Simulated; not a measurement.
**LiLuO2 (I4_1/amd): the equilibrium volume**

At what volume is LiLuO2 (I4_1/amd) free of pressure?

Computed with an electronic-structure code (DFT PBEsol, scalar-relativistic, plane waves, PAW, unless a step's input says otherwise).

1 further run of the same task is left out (set aside as unsound or not needed).

## 1. The starting structure

It takes space group I4_1/amd (No. 141, tetragonal). Conventional cell: a = 4.324 Å, b = 4.324 Å, c = 9.989 Å, α = 90.00°, β = 90.00°, γ = 90.00°. Li (site symmetry -4m2) has 4 O at 2.18 Å as nearest neighbours. Lu (site symmetry -4m2) is surrounded by 6 O at 2.18 to 2.24 Å. O (site symmetry 2mm) is surrounded by 2 Li at 2.18 Å and 3 Lu at 2.18 to 2.24 Å.

Structure file:

```cif
data_structure
_symmetry_space_group_name_H-M 'P 1'
_symmetry_Int_Tables_number 1
_cell_length_a 5.8561
_cell_length_b 5.8561
_cell_length_c 5.8561
_cell_angle_alpha 136.670
_cell_angle_beta 136.670
_cell_angle_gamma 62.947
_cell_volume 93.38
loop_
_atom_site_label
_atom_site_type_symbol
_atom_site_fract_x
_atom_site_fract_y
_atom_site_fract_z
_atom_site_occupancy
Li1 Li 0.25000 0.75000 0.50000 1
Li2 Li 0.50000 0.50000 0.00000 1
Lu1 Lu 0.00000 0.00000 0.00000 1
Lu2 Lu 0.75000 0.25000 0.50000 1
O1 O 0.77612 0.77612 0.00000 1
O2 O 0.22388 0.22388 0.00000 1
O3 O 0.52612 0.02612 0.50000 1
O4 O 0.97388 0.47388 0.50000 1
```

## 2. At the starting volume (PBEsol, 6×6×6 mesh)

The input, input.yaml:

```yaml
crystal:
  lattice:
    - [-2.1619664, 2.1619664, 4.99455412]
    - [2.1619664, -2.1619664, 4.99455412]
    - [2.1619664, 2.1619664, -4.99455412]
  atoms:
    - { symbol: Li, position: [0.25, 0.75, 0.5] }
    - { symbol: Li, position: [0.5, 0.5, 0.0] }
    - { symbol: Lu, position: [0.0, 0.0, 0.0] }
    - { symbol: Lu, position: [0.75, 0.25, 0.5] }
    - { symbol: O, position: [0.7761187, 0.7761187, 0.0] }
    - { symbol: O, position: [0.2238813, 0.2238813, 0.0] }
    - { symbol: O, position: [0.5261187, 0.0261187, 0.5] }
    - { symbol: O, position: [0.9738813, 0.4738813, 0.5] }
basis:
  ecutwfc: 420
kpoints:
  mp_grid: { grid: [6, 6, 6] }
hamiltonian:
  xc: pbesol
scf:
  occupations: { method: gaussian, width: 0.1 }
output:
  forces: true
  stress: true
  eigenvalues: true
```

Run with:

```
$ dft run input.yaml --threads 8 --pin off --max-ram 14336MiB --backend cpu --events-out ev --progress --plain --runs-dir out
```

Output (excerpt; [...] marks lines left out):

```text
Warning: RAYON_NUM_THREADS=8 ignored (pool sized by the plan → 8); use --threads N
[...]
Pseudopotentials: kind: paw
Pseudopotential: Li, paw, valence charge 3, recommended cutoff 420 eV (normal), Li.paw
Pseudopotential: Lu, paw, valence charge 25, recommended cutoff 420 eV (normal), Lu.paw
Pseudopotential: O, paw, valence charge 6, recommended cutoff 420 eV (normal), O.paw
Functional definition: PBEsol
[...]
Crystal: 8 atoms, lattice volume = 93.380 Å³
Basis set: ecut = 420 eV, 1825 PW (Γ), exchange–correlation on 80×80×80 points (8 copies of the dense FFT grid, shifted against one another)
Bands: 48, of which v1, the nominal top of the filled ones, is band 40 counted from 1 (39 counted from 0)
Symmetry: 16 space group operations
Space group: I41/amd (ITA 141), of the structure as read, at distance tolerance 4.5e-5 Å
k-points: 30 of 216
[...]
SCF iter   1: F=—  HF=-31886.045392 eV  |F-HF|=—  |Δ(HF+E_count)|=         —  Δρ=1.53e-2  dr2=1.88e-1  ethr=1.77e-3  ⟨swp⟩=8.9  Hψ=6780  notcnv=0
[...]
SCF iter   8: F=-31885.991261 eV  HF=-31885.991261 eV  |F-HF|=5.12e-8  |Δ(HF+E_count)|=   5.91e-8  Δρ=1.44e-5  dr2=9.87e-8  ethr=1.25e-10  ⟨swp⟩=13.5  Hψ=8973  notcnv=0
[...]
SCF converged after 8 iterations
Free energy (F): -31885.991261 eV
[...]
E sigma→0 (E₀):  -31885.991261 eV
Fermi energy:    11.776238 eV
[...]
--- Forces (eV/Å), atoms counted from 1 ---
  atom   1  Li     0.00000000    -0.00000000     0.00000000
  atom   2  Li    -0.00000000    -0.00000000     0.00000000
  atom   3  Lu     0.00000000     0.00000000     0.00000000
  atom   4  Lu     0.00000000     0.00000000     0.00000000
  atom   5  O      0.00000000     0.00000000    -0.03163456
  atom   6  O     -0.00000000    -0.00000000     0.03163456
  atom   7  O     -0.00000000    -0.00000000    -0.03163456
  atom   8  O      0.00000000    -0.00000000     0.03163456
[...]
--- Stress (GPa, compression-positive) ---
        1.231844       0.000000       0.000000
        0.000000       1.231844       0.000000
        0.000000       0.000000       0.485561
  P = ⅓ Tr σ = 0.9831 GPa (9.831 kbar)
--- Band table (eV; the first three rows and the last of 30) ---
[...]
```

It took 2 s on 8 threads of Arm Neoverse V1, shared host; peak memory 0.59 GiB.

Read off: volume 11.673 Å³/atom, pressure 0.98 GPa, gap on the mesh 3.89 eV.

(Part 1 of 2 ends here.)
